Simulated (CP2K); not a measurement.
NiS in CP2K: the effect of Hubbard term

Crystal: NiS.

```
CELL_PARAMETERS angstrom
3.42500 0.00000 0.00000
-1.71250 2.96614 0.00000
0.00000 0.00000 5.34000
ATOMIC_POSITIONS crystal
Ni 0.00000 0.00000 0.50000
Ni 0.00000 0.00000 0.00000
S 0.66667 0.33333 0.75000
S 0.33333 0.66667 0.25000
```

Alike in all runs:

```yaml
Program: CP2K 2026.2
Task: single point
Functional: PBE
Potentials_or_basis: GTH_POTENTIALS Ni GTH-PBE-q18, S GTH-PBE-q6; DZVP-MOLOPT-SR-GTH basis
Density_cutoff: 8163 eV
k_mesh: 7 × 7 × 4
Occupations: fermi-dirac, width 0.05 eV
Spin: collinear spin, ferromagnetic start
Starting_moments: "[1.0, 1.0, 0.0, 0.0] μB"
SCF_solver: diagonalisation with k points
Quickstep_method: GPW
EPS_DEFAULT: 1.0E-9
EPS_SCF: 1.0E-6
MAX_SCF: 150
SCF_GUESS: ATOMIC
k_points_reduced_by_the_point_group: yes
```

| Hubbard term | moment (μB) |
| --- | --- |
| none | ? |
| Ni d U = 6.0 eV | 4.00 |
| Ni d U = 8.0 eV | 4.00 |

Q: What does the run with Hubbard term none give?

A: Moment 0.00 μB.

Caveats: the U term came out negative, which shows unphysical Mulliken occupations (some runs); this program's U acts on Mulliken populations of all basis functions of the shell, so it isn't the U of plane-wave codes (some runs); energies scatter by some meV and the pressure isn't listed (some runs).

Wall-clock times with 4 atoms in the input: PBE single point, 74 s; PBE+U single point (2 runs), 3.1 to 3.6 min each. They ran on one thread of Arm Neoverse V2. Launch command: `OMP_NUM_THREADS=1 cp2k.psmp -i nis_scf.inp -o nis_scf.out`. Each time covers all that its run computed. The hosts were shared, so the times are rough.
